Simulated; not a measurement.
Bulk crystal (CaF2) after relaxation:

```cif
data_structure
_symmetry_space_group_name_H-M 'P 1'
_symmetry_Int_Tables_number 1
_cell_length_a 3.8974
_cell_length_b 3.8974
_cell_length_c 3.8974
_cell_angle_alpha 60.000
_cell_angle_beta 60.000
_cell_angle_gamma 60.000
_cell_volume 41.86
loop_
_atom_site_label
_atom_site_type_symbol
_atom_site_fract_x
_atom_site_fract_y
_atom_site_fract_z
_atom_site_occupancy
Ca1 Ca 0.00000 0.00000 0.00000 1
F1 F 0.75000 0.75000 0.75000 1
F2 F 0.25000 0.25000 0.25000 1
```

Miller indices refer to the conventional cell of Fm-3m (No. 225), a = 5.512 Å, b = 5.512 Å, c = 5.512 Å, α = 90.00°, β = 90.00°, γ = 90.00°. The bulk's gap is 7.14 eV.

The (111) slab of 12 planes, 11.1 Å thick with 15 Å of vacuum as cut; outer planes F (top) and F (bottom).

Method: DFT PBE, scalar-relativistic, plane waves, PAW. Settings: cutoff 420 eV, Γ-centred mesh 9×9×1 on the computed 12-atom cell, Gaussian smearing of 0.05 eV; no spin polarisation. The cell repeats along c with a dipole correction in the vacuum.

Results for the relaxed slab:

For the relaxed slab, the surface energy (mean of both faces) is 0.37 J/m² and the gap of the slab on the mesh is 6.66 eV. The bulk valence band top under the vacuum level is 8.18 eV. The bulk conduction band bottom under the vacuum level is 1.04 eV.

Relaxation lowers the energy by 0.002 J/m² a face; the largest move is 0.014 Å.

```
plane (bottom to top) atoms spacing to next, bulk (Å) relaxed (Å) change (%)
                    1      F                      0.796        0.813        +2.2
                    2     Ca                      0.796        0.799        +0.4
                    3      F                      1.591        1.571        -1.3
                    4      F                      0.796        0.801        +0.7
                    5     Ca                      0.796        0.796         0.0
                    6      F                      1.591        1.592        +0.1
                    7      F                      0.796        0.796         0.0
                    8     Ca                      0.796        0.801        +0.7
                    9      F                      1.591        1.571        -1.3
                   10      F                      0.796        0.799        +0.4
                   11     Ca                      0.796        0.813        +2.2
                   12      F
```

An odd mesh misses points on the zone edge, so a gap read on it can be too wide.

Wall-clock times, where recorded: PBE cell relaxation (3 atoms), 1.3 s on 4 threads of Arm Neoverse V2; PBE single point (2 runs, 3 to 12 atoms), 2.2 to 16 s each on 4 threads of Intel Xeon at 2.5 GHz (Skylake/Cascade Lake); PBE relaxation (12 atoms), 47 s on 4 threads of Intel Xeon at 2.5 GHz (Skylake/Cascade Lake). Launch command: `dft run input.yaml --threads 4 --pin off --max-ram 8192MiB --backend cpu --events-out ev --progress --plain --runs-dir out`. The times give a sense of scale, and aren't a controlled comparison. The hosts were shared, and the program was a development build.
